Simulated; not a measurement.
Calculated 17O NMR of the central transition for CsMgPH12O10

Cell: a computed structure from the Materials Project (it need not be an observed phase).

Space group F-43m (No. 216); a = 10.1355 Å.

```
site  Wyckoff  site symmetry       x       y       z
  Cs       4c           -43m  0.7500  0.2500  0.7500
  Mg       4a           -43m  0.0000  0.0000  0.0000
   H      48h            ..m  0.2609  0.5582  0.4418
   P       4d           -43m  0.2500  0.7500  0.2500
 O16      24f           2.mm  0.2055  0.5000  0.5000
 O17      16e            .3m  0.3391  0.6609  0.3391
```

One atom of each set is listed; the run and its k-mesh use a cell of 25 atoms with edges of 7.17, 7.17, 7.17 Å.

Level of theory: DFT, r2SCAN, plane waves and PAW, scalar-relativistic, 500 eV cutoff, Γ-centred 4×4×4 k-points, Fermi–Dirac smearing 0.02 eV.

17O has I = 5/2 and Q = -25.58 mb (Pyykkö 2018); at 35.2 T its Larmor frequency is ν₀ = 203.3 MHz. Only the quadrupole interaction is simulated: positions count from each site's isotropic chemical shift, and J coupling is left out, as are shift anisotropy and dipolar coupling, which fast spinning averages.

Simulated pattern of one O site (fast magic-angle spinning, Gaussian broadening 0.08 kHz):

```
offset (kHz)  height
      -2.339       0
      -2.270       1
      -2.201       4
      -2.132       5
      -2.063       5
      -1.994       5
      -1.925       5
      -1.857       5
      -1.788       6
      -1.719       6
      -1.650       6
      -1.581       6
      -1.512       7
      -1.443      34
      -1.374      79
      -1.306      57
      -1.237      44
      -1.168      39
      -1.099      37
      -1.030      36
      -0.961      35
      -0.892      35
      -0.824      35
      -0.755      37
      -0.686      38
      -0.617      41
      -0.548      46
      -0.479      54
      -0.410      75
      -0.342     100
      -0.273      26
      -0.204       0
```

**Question.** Which |C_Q| and η does the pattern imply?

**Answer.** The pattern spans 1.93 kHz before broadening and its centre of gravity is at -0.900 kHz, which fixes P_Q; the places of the horns and steps fix η. That gives P_Q = 5.52 MHz, |C_Q| = 5.52 MHz and η = 0.00, the values that the calculation gives site O17 (1 P at 1.56 Å; also 3 H at 1.67 Å). The other sites have |C_Q| = 7.97 MHz. The sign of C_Q can't be read from the pattern.

An axis of threefold or higher order runs through O17, so V_zz lies along it and η is zero.

The largest force is 0.6 eV/Å, so the atoms aren't at the calculated equilibrium and relaxing them would move these values.

Run time: a run of the calculation behind this (25 atoms in its input) took 41 s of wall time on one thread of Intel Xeon Platinum 8259CL (Skylake/Cascade Lake), with a peak memory of 1.2 GiB. Launch command: `dft run input.yaml --threads 1 --pin off --max-ram 2560MiB --backend cpu --events-out ev --progress --plain --runs-dir out`. The host was shared, and the program was a development build.
